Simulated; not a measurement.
# MoS2: the effect of functional

The system is MoS2.

```
Mo S
1.0
     1.59600    0.92145    6.15549
    -1.59600    0.92145    6.15549
     0.00000   -1.84290    6.15549
Mo S
1 2
Cartesian
  0.0000 0.0000 0.0000
  0.0000 0.0000 4.6166
  0.0000 0.0000 13.8499
```

Measurements of this composition are mostly on another form, of space group No. 194.

The cell isn't the ideal one: volume scaled by 1.02.

Alike in all runs:

- Program: an electronic-structure code
- Task: single point
- Potentials or basis: all-electron LAPW, scalar-relativistic
- Cutoff: 242 eV (chosen from the basis error)
- Basis error allowed: 0.002 eV/atom
- k mesh: 10 × 10 × 10
- Occupations: fermi-dirac, width 0.05 eV
- Spin: no spin polarisation

```tsv
functional	pressure (GPa)	largest force (eV/Å)
LDA	-2.8	0.24
PBEsol	?	?
r2SCAN	3.8	0.44
```

Problem. What does the run with functional PBEsol give?

Solution. Pressure -0.1 GPa; largest force 0.41 eV/Å.

Caveats: the cell's inner coordinates are idealised or old, which leaves forces on the atoms.

Runs at the PBE level aren't shown here.

Wall time of the runs with 3 atoms in the input: LDA single point, 26 s; PBEsol single point, 26 s; r2SCAN single point, 30 s. They ran on 2 threads of Arm Neoverse V1. This isn't a like-for-like benchmark. The hosts were shared with other jobs. The program was a development build.
